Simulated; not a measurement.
## Trigonal deformation path in CsCl

Theory: DFT r2SCAN, scalar-relativistic, plane waves, PAW. The runs took a 500 eV cutoff, a Γ-centred 6×6×6 mesh and Gaussian smearing (0.05 eV). Spin–orbit coupling is left out, which matters for the heavy elements here. No spin polarisation. Energies are free energies at this smearing, counted from the undisturbed cell; pressure is positive in compression.

The starting cell (as given, not relaxed at this level; it stands at -0.1 GPa; this rock-salt form isn't the usual structure):

```yaml
crystal:
  lattice:
    - [0.00000, 3.51000, 3.51000]
    - [3.51000, 0.00000, 3.51000]
    - [3.51000, 3.51000, 0.00000]
  atoms:
    - { symbol: Cs, position: [0.00000, 0.00000, 0.00000] }
    - { symbol: Cl, position: [0.50000, 0.50000, 0.50000] }
```

At fixed volume and fractional coordinates, lengths along (0.577, 0.577, 0.577) are scaled against those across it; ρ is that ratio over its starting value. At ρ = 0.500 the cell becomes cubic (Pm-3m), and there the slope of the energy vanishes by symmetry.

```csv
ρ,ΔE (meV/atom)
0.500,60.1
0.600,56.1
0.710,37.4
0.850,11.7
0.930,2.7
1.000,0.0
1.080,3.9
1.200,26.6
1.410,125.4
1.700,398.4
2.000,831.8
```

Task: Predict the gap on the mesh (eV) at each point.

Result:
```
    ρ  gap on the mesh (eV)
0.500                  5.14
0.600                  5.13
0.710                  5.19
0.850                  5.36
0.930                  5.44
1.000                  5.47
1.080                  5.43
1.200                  5.23
1.410                  4.50
1.700                  3.06
2.000                  1.37
```

Time and hardware: 11 of the runs behind this (r2SCAN single point; inputs of 2 atoms) took 4.1 to 7.5 s of wall time each (median 6.3 s), on one thread of Arm Neoverse V1 or Intel Xeon Platinum 8259CL (Skylake/Cascade Lake). Launch command: `dft run input.yaml --threads 1 --pin off --max-ram 2560MiB --backend cpu --events-out ev --progress --plain --runs-dir out`. The hosts were shared, so the times are rough. The program was a development build.
